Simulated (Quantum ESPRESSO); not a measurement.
TiSi: equation of state with r2SCAN

Crystal: TiSi.

```xyz
2
Lattice="1.8162 -2.1176 0.0000 1.8162 2.1176 0.0000 0.0000 0.0000 3.8039" Properties=species:S:1:pos:R:3 pbc="T T T"
Ti    1.8162    0.0000    0.0000
Si    0.0000    0.0000    1.9020
```

The cell comes from a database or a generator and needn't be the stable form of this composition.

| Property | Result |
| --- | --- |
| Program | Quantum ESPRESSO 7.5 |
| Task | equation of state |
| Functional | r2SCAN |
| Potentials or basis | SG15 PBE 1.2 |
| Cutoff | 952 eV |
| Density cutoff | 3810 eV |
| k mesh | 8 × 8 × 6 |
| Occupations | fermi-dirac, width 0.05 eV |
| Spin | no spin polarisation |

| Property | Result |
| --- | --- |
| Equilibrium volume | 14.52 Å³/atom |
| Bulk modulus at fixed shape and positions | 142 GPa |
| Pressure derivative of the bulk modulus | 3.9 |

Energy against volume, from the lowest point:
```tsv
volume (Å³/atom)	energy (meV/atom)
13.752	19.41
14.045	6.98
14.337	0.70
14.630	0.00
14.922	4.37
15.215	13.33
15.508	26.44
```

All runs of the series together: 12 min on 2 threads of Arm Neoverse V1, on a shared host.

Caveat: the potentials were made for another functional, which shifts forces and pressure; the cell was scaled at fixed shape and fractional positions, which overstates the stiffness of a crystal with free parameters, most of all of layers and chains.
